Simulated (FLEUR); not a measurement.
**BiTeBr: band structure with PBEsol**

**Experimental background.**

“Strongly spin-orbit coupled two-dimensional electron gas emerging near the surface of polar semiconductors”, 2012, arxiv:1212.1552 quotes, for a bulk crystal of BiTeBr: band gap 0.6 eV (optical).

BiTeBr:

```
Bi Te Br
1.0
     4.30963    0.00000    0.00000
    -2.15481    3.73224    0.00000
     0.00000    0.00000    6.80777
Bi Te Br
1 1 1
Direct
  0.00000 0.00000 0.00615
  0.33333 0.66667 0.26093
  0.66667 0.33333 0.73292
```

The cell is a database's computed one.

```yaml
Program: FLEUR MaX-R8.1 (later development tree)
Task: band structure
Functional: PBEsol
Potentials_or_basis: all-electron
Basis: FLAPW
Kmax: 4.1 1/bohr
k_mesh: 7 × 7 × 4
Occupations: fermi-dirac, width 0.05 eV
Spin: no spin polarisation
Gmax: 12.7 1/bohr
Muffin-tin_radii: Bi 2.66, Te 2.51, Br 2.66 bohr
lmax: Bi 10, Te 10, Br 10
lnonsphr: Bi 10, Te 10, Br 10
Local_orbitals_a_species: Bi 5, Te 6, Br 5
Max_iterations: 60
Mixing_factor: 0.05
Mixer: Anderson
Mixer_history: 15
Density_convergence: 1e-05 me/bohr^3
```

```
Band gap on the k mesh                                : 1.22 eV, direct
Band gap along the path                               : 1.17 eV, indirect (least direct gap 1.22 eV)
Valence electrons inside the program's atomic spheres : Bi 18.69; Te 19.65; Br 16.05 (radii Bi 2.66, Te 2.51, Br 2.66 bohr)
```

Levels at the corners of the path, in eV from the valence-band top:
```csv
point,band 28,band 29,band 30,band 31,band 32,band 33
Γ,-0.75,-0.56,-0.56,1.56,2.41,2.41
M,-1.95,-0.93,-0.61,1.94,3.04,3.97
K,-2.05,-1.66,-1.06,3.28,3.94,3.97
Γ,-0.75,-0.56,-0.56,1.56,2.41,2.41
A,-0.47,-0.47,-0.05,1.17,2.23,2.23
L,-1.50,-1.24,-1.08,2.55,2.88,3.46
H,-1.22,-0.82,-0.48,2.24,3.11,3.51
A,-0.47,-0.47,-0.05,1.17,2.23,2.23
L,-1.50,-1.24,-1.08,2.55,2.88,3.46
M,-1.95,-0.93,-0.61,1.94,3.04,3.97
K,-2.05,-1.66,-1.06,3.28,3.94,3.97
H,-1.22,-0.82,-0.48,2.24,3.11,3.51
```

Core levels (eV from the Fermi level):
```
atom                                                                                                                                                                                                                                                     levels
1 Bi  1s1/2 -90489.1, 2s1/2 -16240.8, 2p1/2 -15602.8, 2p3/2 -13283.8, 3s1/2 -3916.5, 3p1/2 -3628.6, 3p3/2 -3109.4, 4s1/2 -895.4, 3d3/2 -2638.1, 3d5/2 -2528.0, 4p1/2 -770.3, 4p3/2 -642.2, 5s1/2 -152.9, 4d3/2 -438.9, 4d5/2 -415.0, 4f5/2 -151.1, 4f7/2 -145.6
2 Te                                                                                                            1s1/2 -31585.9, 2s1/2 -4837.8, 2p1/2 -4532.9, 2p3/2 -4258.6, 3s1/2 -958.0, 3p1/2 -832.6, 3p3/2 -781.5, 4s1/2 -158.3, 3d3/2 -560.2, 3d5/2 -549.5
3 Br                                                                                                                                                      1s1/2 -13296.8, 2s1/2 -1724.4, 2p1/2 -1552.5, 2p3/2 -1505.1, 3s1/2 -230.9, 3p1/2 -171.1, 3p3/2 -164.3
```

It took 2.4 min on 4 MPI ranks on Arm Neoverse V2 (shared host).

Against the measured gap of BiTeBr, 0.6 eV (optical; quoted in “Strongly spin-orbit coupled two-dimensional electron gas emerging near the surface of polar semiconductors”, 2012, arxiv:1212.1552), the calculated 1.17 eV is off by +0.57 eV. Spin-orbit coupling on Bi, Br, Te is left out. The value is that of PBEsol, without temperature or zero-point motion. The cell is a database's relaxed one, not the measured one, which moves gaps too.

Caveat: spin-orbit coupling is left out, which as a rule narrows the gap of such compounds by several tenths of an eV.
